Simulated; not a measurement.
**Settings compared: K2NaMoF6**

Run with:

```bash
dft run input.yaml --threads 1 --pin off --max-ram 2560MiB --backend cpu --events-out ev --progress --plain --runs-dir out
```

Input:

```yaml
crystal:
  lattice:
    - [0.0, 4.296095, 4.296095]
    - [4.296095, 0.0, 4.296095]
    - [4.296095, 4.296095, 0.0]
  atoms:
    - { symbol: K, position: [0.25, 0.25, 0.25] }
    - { symbol: K, position: [0.75, 0.75, 0.75] }
    - { symbol: Na, position: [0.5, 0.5, 0.5] }
    - { symbol: F, position: [0.76, 0.24, 0.24] }
    - { symbol: F, position: [0.24, 0.76, 0.24] }
    - { symbol: F, position: [0.24, 0.76, 0.76] }
    - { symbol: F, position: [0.76, 0.24, 0.76] }
    - { symbol: F, position: [0.24, 0.24, 0.76] }
    - { symbol: F, position: [0.76, 0.76, 0.24] }
    - { symbol: Mo, position: [0.0, 0.0, 0.0] }
  symmetry: { tolerance: 0.0003 }
kpoints:
  mp_grid: { grid: [4, 4, 4], shift: [0, 0, 0] }
magnetization:
  spin_polarized: false
scf:
  occupations: { method: fermi_dirac }
hamiltonian:
  pseudopotentials: { kind: paw }
  xc: pbe
basis:
  ecutwfc: 420
output:
  forces: true
  stress: true
  eigenvalues: true
```

Origin of the cell: a database entry, scaled a little.

The smearing width isn't typed, so it takes its default of 0.1 eV.

Output of this run (shortened):

```
Pseudopotentials: kind: paw
Pseudopotential: K, paw, valence charge 9, recommended cutoff 420 eV (normal), K.paw
Pseudopotential: Na, paw, valence charge 9, recommended cutoff 420 eV (normal), Na.paw
Pseudopotential: F, paw, valence charge 7, recommended cutoff 420 eV (normal), F.paw
Pseudopotential: Mo, paw, valence charge 14, recommended cutoff 420 eV (normal), Mo.paw
Functional definition: PBE
  exchange = pbe_x(kappa = kappa, mu = beta*pi^2/3)
  correlation = pbe_c(beta = beta)
Crystal: 10 atoms, lattice volume = 158.581 Å³
Basis set: ecut = 420 eV, 3119 PW (Γ), exchange–correlation on 90×90×90 points (8 copies of the dense FFT grid, shifted against one another)
Bands: 52, of which v1, the nominal top of the filled ones, is band 42 counted from 1 (41 counted from 0)
Symmetry: 48 space group operations
[… 10 lines left out …]
Initial density: superposition of atomic densities (neutral atoms: chi_scale 0, normalization atom), corrected by the library's trained network
Functional: x = pbe(κ = 0.804, μ = 0.219515), c = pbe(β = 0.066725)
SCF iter   1: F=—  HF=-14376.601630 eV  Δρ=7.09e-4  dr2=5.45e-4  defer=3
SCF iter   2: F=—  HF=-14376.605258 eV  Δρ=3.25e-4  dr2=1.74e-4  defer=4
SCF iter   3: F=—  HF=-14376.605248 eV  Δρ=2.41e-4  dr2=1.13e-4  defer=4
SCF iter   4: F=—  HF=-14376.605226 eV  Δρ=1.68e-4  dr2=7.18e-5  defer=4
SCF iter   5: F=—  HF=-14376.605414 eV  Δρ=1.20e-4  dr2=3.44e-5  defer=4
SCF iter   6: F=—  HF=-14376.605406 eV  Δρ=2.95e-5  dr2=8.12e-7  defer=4
SCF iter   7: F=-14376.605406 eV  HF=-14376.605406 eV  Δρ=5.21e-6  dr2=1.92e-8
SCF 1 converged in 7 iterations: F = -14376.605406 eV  dr2 = 1.92e-8
SCF converged after 7 iterations
Free energy (F): -14376.605406 eV
Harris-Foulkes:  -14376.605406 eV  (|F-HF|=1.36e-8)
Internal energy: -14376.198580 eV  (E = F + TS)
E sigma→0 (E₀):  -14376.401993 eV
Entropy (-TS):   -0.406826 eV (-40.683 meV/atom)
Fermi energy:    7.139364 eV
--- Per-component energies (eV) ---
  E_band       = -836.056416
  E_kinetic    = 2308.517024
  E_local      = -7560.016460  (includes V_loc(G=0)·N_el)
  E_nonlocal   = 726.439524
  E_hartree    = 2773.698975
  E_xc         = -971.136856
  E_vxc        = -1221.564852  (∫ρ·V_xc dr)
  E_paw        = -6230.936574  (= ΣΔE_a)
  E_vpaw       = -636.848715  (= ΣTr[D̂ρ^β])
  E_aug_tail   = 0.012477  (compensation charges beyond the density's cutoff)
  E_ewald      = -5422.776689
  E_smearing   = -0.406826  (= −TS)
  Σ components = -14376.605406   (vs F -14376.605406, Δ=0.00e0)
--- Forces (eV/Å), atoms counted from 1 ---
  atom   1  K      0.000000    -0.000000     0.000000
  atom   2  K      0.000000    -0.000000     0.000000
  atom   3  Na     0.000000     0.000000     0.000000
[… 2 lines left out …]
  atom   6  F      0.169295    -0.000000    -0.000000
  atom   7  F      0.000000     0.169295    -0.000000
  atom   8  F      0.000000    -0.000000    -0.169295
  atom   9  F      0.000000     0.000000     0.169295
  atom  10  Mo    -0.000000    -0.000000     0.000000
  max |Σ_I F_I| component: 2.63e-17 eV/Å
--- Stress (GPa, compression-positive) ---
        0.130102      -0.000000       0.000000
       -0.000000       0.130102       0.000000
        0.000000       0.000000       0.130102
  P = ⅓ Tr σ = 0.1301 GPa (1.301 kbar)
```

The same input was run again with these changes:

1. `hamiltonian.xc` pbe → revpbe; `scf.algorithm` default → density_mixing
2. `scf.lower_state_search` default → "off"; `scf.mixing.algorithm` default → broyden; `scf.mixing.beta` default → 0.9; `basis.ecutrho_ratio` default → 4
3. `scf.lower_state_search` default → light
4. `total_charge` default → -1

```
 run        end  SCF iterations  P (GPa)  max force component (eV/Å)  moment (μB)  ΔE(σ→0) (meV/atom)
base  converged               7     0.13                       0.169            –                   0
   1  converged               9     2.68                       0.127            –                   –
   2  converged               7     0.13                       0.169            –                0.00
   3  converged               7     0.13                       0.169            –                0.00
   4  converged              10        –                       1.293            –                   –
```

Energies are compared only where functional, datasets, charge and starting cell are the same.

Caveats of the base run: no moments, though an odd count or open d shells may carry them; the k mesh is coarse if the cell is a metal.

Run 1: forces of this functional can be a tenth off on datasets made under PBE.
Run 4: charged cell with a uniform background, whose pressure depends on convention.

Time of the base run: 4.7 s on 1 thread of Arm Neoverse V1, with other jobs on the host, peak memory 0.43 GiB, from the program's own first density.
